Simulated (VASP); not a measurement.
# Tl: training a machine-learned force field on the fly

Tl, Im-3m (no. 229), 36 atoms in the cell. PBE, on-the-fly training of a machine-learned force field; PAW potentials Tl (PBE set).

Ensemble: NpT.

## Input

INCAR.step1:
```
SYSTEM = Tl
GGA = PE
PREC = Normal
ENCUT = 260
EDIFF = 1E-5
NELM = 60
ALGO = Fast
LREAL = Auto
LASPH = .TRUE.
ISMEAR = -1
SIGMA = 0.05
ISYM = 0
LWAVE = .FALSE.
LCHARG = .FALSE.
IBRION = 0
NSW = 3000
POTIM = 4.0
TEBEG = 155
TEEND = 674
MDALGO = 3
ISIF = 3
LANGEVIN_GAMMA = 10
LANGEVIN_GAMMA_L = 10
PMASS = 100
RANDOM_SEED = 391530 0 0
ML_LMLFF = .TRUE.
ML_MODE = train
KPAR = 4
NCORE = 2
```

INCAR.step2, as INCAR.step1 but for:
```
- NSW = 3000
- TEBEG = 155
- TEEND = 674
+ NSW = 1500
+ TEBEG = 1096
+ TEEND = 1096
```

INCAR.step3, as INCAR.step2 but for:
```
- NSW = 1500
- TEEND = 1096
+ NSW = 3000
+ TEEND = 548
```

INCAR.step4:
```
SYSTEM = Tl
GGA = PE
PREC = Normal
ENCUT = 260
EDIFF = 1E-5
NELM = 60
ALGO = Fast
LREAL = Auto
LASPH = .TRUE.
ISMEAR = -1
SIGMA = 0.05
ISYM = 0
LWAVE = .FALSE.
LCHARG = .FALSE.
ML_LMLFF = .TRUE.
ML_MODE = refit
KPAR = 4
NCORE = 2
```

KPOINTS:
```
k-points
0
Monkhorst-Pack
  2 2 2
```

ICONST:
```
LA 1 2 0
LA 1 3 0
LA 2 3 0
LR 1 0
LR 2 0
LR 3 0
S 1 0 0 0 0 0 0
S 0 1 0 0 0 0 0
S 0 0 1 0 0 0 0
S 0 0 0 1 -1 0 0
S 0 0 0 1.3333333 0 -1 0
```

POSCAR.step1:
```
Tl
1.0
   -5.8679855205      5.8679855205      5.8679855205
    5.8679855205     -5.8679855205      5.8679855205
    7.8239806940      7.8239806940     -7.8239806940
Tl
36
Direct
    0.0000000000      0.0000000000      0.0000000000
    0.0000000000      0.0000000000      0.2500000000
    0.0000000000      0.0000000000      0.5000000000
    0.0000000000      0.0000000000      0.7500000000
    0.0000000000      0.3333333333      0.0000000000
    0.0000000000      0.3333333333      0.2500000000
    0.0000000000      0.3333333333      0.5000000000
    0.0000000000      0.3333333333      0.7500000000
    0.0000000000      0.6666666667      0.0000000000
    0.0000000000      0.6666666667      0.2500000000
    0.0000000000      0.6666666667      0.5000000000
    0.0000000000      0.6666666667      0.7500000000
    0.3333333333      0.0000000000      0.0000000000
    0.3333333333      0.0000000000      0.2500000000
    0.3333333333      0.0000000000      0.5000000000
    0.3333333333      0.0000000000      0.7500000000
    0.3333333333      0.3333333333      0.0000000000
    0.3333333333      0.3333333333      0.2500000000
    0.3333333333      0.3333333333      0.5000000000
    0.3333333333      0.3333333333      0.7500000000
    0.3333333333      0.6666666667      0.0000000000
    0.3333333333      0.6666666667      0.2500000000
    0.3333333333      0.6666666667      0.5000000000
    0.3333333333      0.6666666667      0.7500000000
    0.6666666667      0.0000000000      0.0000000000
    0.6666666667      0.0000000000      0.2500000000
    0.6666666667      0.0000000000      0.5000000000
    0.6666666667      0.0000000000      0.7500000000
    0.6666666667      0.3333333333      0.0000000000
    0.6666666667      0.3333333333      0.2500000000
    0.6666666667      0.3333333333      0.5000000000
    0.6666666667      0.3333333333      0.7500000000
    0.6666666667      0.6666666667      0.0000000000
    0.6666666667      0.6666666667      0.2500000000
    0.6666666667      0.6666666667      0.5000000000
    0.6666666667      0.6666666667      0.7500000000
```

Commands (each step's output is kept before the next begins):
```
cat potpaw_PBE.64/Tl/POTCAR > POTCAR
cp INCAR.step1 INCAR
cp POSCAR.step1 POSCAR
mpirun -np 8 vasp_std > vasp.out
cp ML_ABN ../ML_AB1
cp ML_ABN ML_AB
cp INCAR.step2 INCAR
mpirun -np 8 vasp_std > vasp.out
cp ML_ABN ../ML_AB1
cp CONTCAR POSCAR
cp ML_ABN ML_AB
cp INCAR.step3 INCAR
mpirun -np 8 vasp_std > vasp.out
cp ML_ABN ../ML_AB1
cp ML_FFN ../ML_FFB
cp ML_ABN ML_AB
cp INCAR.step4 INCAR
mpirun -np 8 vasp_std > vasp.out
cp ML_FFN ../ML_FF
```

## Result

- Force error on the training data (eV/Å): 0.0363
- Energy error on the training data (eV/atom): 0.00256
- Steps with first-principles forces: 234
- Steps in all: 7500

Stages of the training:

| From (K) | To (K) | Steps | With first-principles forces | Force error (eV/Å) |
|---|---|---|---|---|
| 155 | 674 | 3000 | 68 | 0.0337 |
| 1096 | 1096 | 1500 | 88 | 0.0362 |
| 1096 | 548 | 3000 | 78 | 0.0376 |

ICONST holds the cell's shape from the second stage on; the first runs without it.

The force field was trained in 7500 steps, 234 of them with a first-principles calculation.

VASP 6.6.1 took 3632 s on 8 cores (Intel Xeon Platinum 8488C (Sapphire Rapids)), a shared host.
